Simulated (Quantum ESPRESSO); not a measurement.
**AlGaP2 under changes of volume**

One of the cells (20.379 Å³/atom); the others are scaled copies at fixed shape and fractional positions:

```xyz
4
Lattice="3.8655 0.0000 0.0000 0.0000 3.8655 0.0000 0.0000 0.0000 5.4556" Properties=species:S:1:pos:R:3 pbc="T T T"
Ga    0.0000    0.0000    0.0000
P     1.9327    0.0000    4.0896
P     0.0000    1.9327    1.3660
Al    1.9327    1.9327    2.7278
```

The cell comes from a database or a generator and needn't be the stable form of this composition.

- Program: Quantum ESPRESSO 7.5
- Functional: PBE
- Potentials or basis: SSSP 1.3 efficiency PBE
- Cutoff: 952 eV
- Density cutoff: 7619 eV
- k mesh: 7 × 7 × 5
- Occupations: fermi-dirac, width 0.05 eV
- Spin: no spin polarisation

| volume (Å³/atom) | energy over the lowest point (meV/atom) | pressure (GPa) | gap on the mesh (eV) | largest force (eV/Å) |
| --- | --- | --- | --- | --- |
| 19.157 | 41.79 | 8.3 | 1.52 | 0.033 |
| 19.564 | ? | ? | ? | ? |
| 19.972 | 10.82 | 3.9 | 1.60 | 0.046 |
| 20.379 | 3.15 | 2.0 | 1.63 | 0.053 |
| 20.787 | 0.00 | 0.3 | 1.66 | 0.060 |
| 21.195 | 0.93 | -1.2 | 1.69 | 0.067 |
| 21.602 | 5.53 | -2.5 | 1.70 | 0.074 |

Task: What does the run at 19.564 Å³/atom give?

Result: Energy over the lowest point 23.52 meV/atom; pressure 6.0 GPa; gap on the mesh 1.56 eV; largest force 0.039 eV/Å.

Worked out: A Birch-Murnaghan fit of order 3 (a polynomial in V^(-2/3)) to the other rows has its minimum at 20.89 Å³/atom with B0 = V·E''(V) = 80 GPa and B' = 4.3 at fixed shape and positions, which overstates the stiffness. It gives 23.53 meV/atom at 19.564 Å³/atom, against the run's 23.52, and -dE/dV = 6.1 GPa, against 6.0. A parabola through the other rows of the gap, of slope 1.93 eV per unit of ln V there, gives 1.56 eV, against the run's 1.56.

Energies are extrapolated to zero smearing.

Caveats: an odd mesh through Γ misses points on the zone boundary, where band edges often lie. Spin-orbit coupling on Ga is left out.

Cost: 7 timed runs behind this (PBE single point; inputs of 4 atoms) needed 2.5 to 2.9 min of wall time each (median 2.8 min), on one thread of Arm Neoverse V1. Launch command: `OMP_NUM_THREADS=1 pw.x -in pw.in > pw.out`. The hosts were shared, so the times are rough.
